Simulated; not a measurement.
**Calculated 17O NMR of the central transition for ZrO₂**

Cell: a computed structure from the Materials Project (it need not be an observed phase), atoms as given.

```cif
data_ZrO2
_symmetry_space_group_name_H-M 'Pca2_1'
_symmetry_Int_Tables_number 29
_cell_length_a 5.2834
_cell_length_b 5.0747
_cell_length_c 5.1011
_cell_angle_alpha 90.000
_cell_angle_beta 90.000
_cell_angle_gamma 90.000
loop_
_atom_site_label
_atom_site_type_symbol
_atom_site_symmetry_multiplicity
_atom_site_Wyckoff_symbol
_atom_site_fract_x
_atom_site_fract_y
_atom_site_fract_z
Zr Zr 4 a 0.0303 0.7335 0.7491
O5 O 4 a 0.2299 0.4633 0.5008
O6 O 4 a 0.3650 0.9326 0.6061
```

One atom of each set is listed.

Method: Kohn–Sham DFT, r2SCAN, plane waves and PAW (field gradients read without the response of the frozen cores, which leaves them typically 4 to 6 % off), scalar-relativistic, 500 eV cutoff, Γ-centred 4×4×4 k-points, Fermi–Dirac smearing 0.02 eV.

17O has I = 5/2 and Q = -25.58 mb (Pyykkö 2018); at 23.5 T its Larmor frequency is ν₀ = 135.7 MHz. Only the quadrupole interaction is simulated: positions count from each site's isotropic chemical shift, and J coupling is left out, as are shift anisotropy and dipolar coupling, which fast spinning averages.

Q: What does the 17O spectrum (fast magic-angle spinning) show for each site?

A: 

```tsv
site	first shell	C_Q (MHz)	η	P_Q (MHz)	δ_QIS (ppm)	breadth (kHz)
O5	4 Zr at 2.13–2.27 Å	-1.34	0.14	1.34	-0.588	0.178
O6	3 Zr at 2.04–2.16 Å; also 1 Zr at 3.25 Å	1.64	0.61	1.74	-0.986	0.310
```

δ_QIS = −(ν_Q²/30ν₀²)[I(I+1) − 3/4](1 + η²/3) × 10⁶ ppm with ν_Q = 3|C_Q|/[2I(2I−1)]; it falls as 1/B₀² in ppm, and the breadth as 1/B₀ in kHz.

Without spin–orbit coupling (the program notes it for Zr) the gradients can shift by some per cent, and by up to a factor of two, as the program warns.

Hardware: 1 thread of AMD EPYC 9R45 (Zen 5) (x86_64; 16 cores open to the job, memory cap 3.0 GiB, no GPU), a shared host with a load of 0.2 a core. Wall time 14 s, CPU time 14 s, peak memory 0.74 GiB.
